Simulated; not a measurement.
Two states of NiAg2O2

```
Ni Ag O
1.0
     0.00000    1.68081   15.97642
     2.91124    0.00000    0.00000
     0.00000   -1.68081    7.98821
Ni Ag O
2 4 4
Direct
  0.00000 0.00000 0.00000
  0.50000 0.50000 0.00000
  0.21395 0.00000 0.21395
  0.71395 0.50000 0.21395
  0.28605 0.50000 0.78605
  0.78605 0.00000 0.78605
  0.37589 0.00000 0.37589
  0.87589 0.50000 0.37589
  0.12411 0.50000 0.62411
  0.62411 0.00000 0.62411
```

Level: r2SCAN, with U = 2.9 eV and J = 0.76 eV on Ni d (all-electron-ortho-atomic projectors); 500 eV; 4×6×7 Γ-centred mesh; fermi-dirac occupations (width 0.0158 eV); the program, fixed geometry.

State A: Ni1 up, Ni2 down (collinear spin). State B: Ni1 up, Ni2 up (collinear spin).

Task: Compare the two self-consistent states.

Result: State B is lower by 4.0 meV an atom at zero smearing. So small a gap isn't resolved on this mesh where a state is a metal.

```tsv
state	free energy (meV/atom)	largest moment in a small sphere (μB)	net moment (μB/cell)	gap on mesh (eV)	pressure (GPa)	largest force (eV/Å)
A	4.0	1.33	0.00	metal	3.7	0.71
B	0.0	1.32	2.28	metal	3.8	0.67
```

Origin: a database entry at a rescaled volume. Caveats: another magnetic order, which this cell may not hold, can open a gap; the k mesh is coarse if the cell is a metal.

Run times: of two timed runs behind this (inputs of 10 atoms), the shorter took 1.9 min of wall time and the longer 2.1 min, on 2 threads (processor not recorded). The program was a development build.
